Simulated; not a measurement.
Computed with an electronic-structure code, DFT PBE, scalar-relativistic, plane waves, PAW. All cells share a 420 eV cutoff and Γ-centred k meshes spaced about 0.3 Å⁻¹ or finer (0.25 for metals, 2π included). No spin polarisation.

Relaxed structures of LaB6, with energies over the first row. Coordination counts B atoms around La (those within 1.25 times the shortest such distance or 1.15 times the sum of covalent radii, 1.27 where that leaves under three).

```tsv
#	form	sites	V (Å³/atom)	coordination	ΔE (meV/atom)
1	Pm-3m	La 1b; B 6e	10.2	La 24	0
2	Im-3m	La 2a; B 12d	9.6	La 24	458
```

A further structure, relaxed alike:

```xyz
7
Lattice="2.5412 -4.2999 0.0000 2.5412 4.2999 0.0000 0.0000 0.0000 3.5079" Properties=species:S:1:pos:R:3 pbc="T T T"
La    0.0000    0.0000    0.0000
B     2.5412   -1.5016    0.8582
B     2.5412    1.5016    2.6497
B     2.5412    1.5016    0.8582
B     2.5412   -1.5016    2.6497
B     1.2706   -2.1500    1.7539
B     1.2706    2.1500    1.7539
```

Q: Where does it fall in the ranking, and at what energy?

A: It is the highest, 614 meV/atom above row 1, with space group Cmmm (No. 65) and 11.0 Å³/atom. Counting B atoms around La, this cell has La 20 and row 1 has La 24. This cell holds B–B nets (shortest 1.68 Å); row 1 holds B–B bonds in all directions (shortest 1.66 Å). La has 20 B at 2.93–3.07 Å; B on a site of symmetry m is surrounded by 4 B at 1.68–1.79 Å, 2 B at 2.85 Å, 3 La at 2.93–3.07 Å and 3 B at 2.98–3.00 Å; around B on a site of symmetry 2/m lie 4 B at 1.68 Å, 2 B at 2.54 Å, 4 B at 2.98 Å and 4 La at 3.05 Å.

With atoms moved at random, row 1 came back. Row 2 and the further cell had no clear such test and can be saddle points. Row 1 has the structure into which a cell as deposited in COD relaxes.

Wall-clock times, where recorded: PBE cell relaxation (4 runs, 7 atoms), 6.6 to 99 s each on one thread; PBE phonon run, 79 s on 3 threads. They ran on Intel Xeon 6975P-C (Granite Rapids). Launch command of the longest: `dft run input.yaml --threads 1 --pin off --max-ram 2560MiB --backend cpu --events-out ev --progress --plain --runs-dir out`. This isn't a like-for-like benchmark. The hosts were shared with other jobs. The program was a development build.
